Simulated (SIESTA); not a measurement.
Crystal: Au.

```
Au
1.0
     0.00000    2.03500    2.03500
     2.03500    0.00000    2.03500
     2.03500    2.03500    0.00000
Au
1
Cartesian
  0.0000 0.0000 0.0000
```

Base run:

```yaml
Program: SIESTA 5.4.2
Functional: PBEsol
Potentials_or_basis: PseudoDojo 0.4 standard (PBEsol files)
Basis: DZP (energy shift 0.003 Ry; two zetas on semicore shells)
Grid_cutoff: 800 Ry
Energy_shift: 0.003 Ry
k_mesh: 11 × 11 × 11
Occupations: fermi-dirac, width 0.05 eV
Spin: no spin polarisation
```

Its results: band gap on the k mesh none (metal or under the smearing width); pressure 3.2 GPa.

Task: After a change of settings the same cell gave: band gap on the k mesh none (metal or under the smearing width); pressure 30.3 GPa. Which change was it?
A. basis from DZP (energy shift 0.003 Ry; two zetas on semicore shells) to TZDP (energy shift 0.003 Ry; two zetas on semicore shells)
B. basis from DZP (energy shift 0.003 Ry; two zetas on semicore shells) to SZP (energy shift 0.003 Ry)
C. basis from DZP (energy shift 0.003 Ry; two zetas on semicore shells) to SZ (energy shift 0.003 Ry)
D. basis from DZP (energy shift 0.003 Ry; two zetas on semicore shells) to TZP (energy shift 0.003 Ry; two zetas on semicore shells)

Result: C.

Caveats: short orbitals over semicore shells can move pressures by several GPa; spin-orbit coupling is left out, which moves the levels of the heavy elements; the basis of atomic orbitals isn't converged, which shifts pressures, moduli and gaps; the basis has no polarisation orbitals (some runs); the pressure on the cell as given is tens of GPa (some runs).

Wall times: PBEsol band structure (6 runs), 3.5 to 29 s each; PBE band structure, 15 s. They ran on one thread of Arm Neoverse V1 or Arm Neoverse V2. Launch command of the longest: `siesta < Au.fdf > Au.out 2>&1`. Each time covers all that its run computed. The hosts were shared with other jobs, which can slow a run.
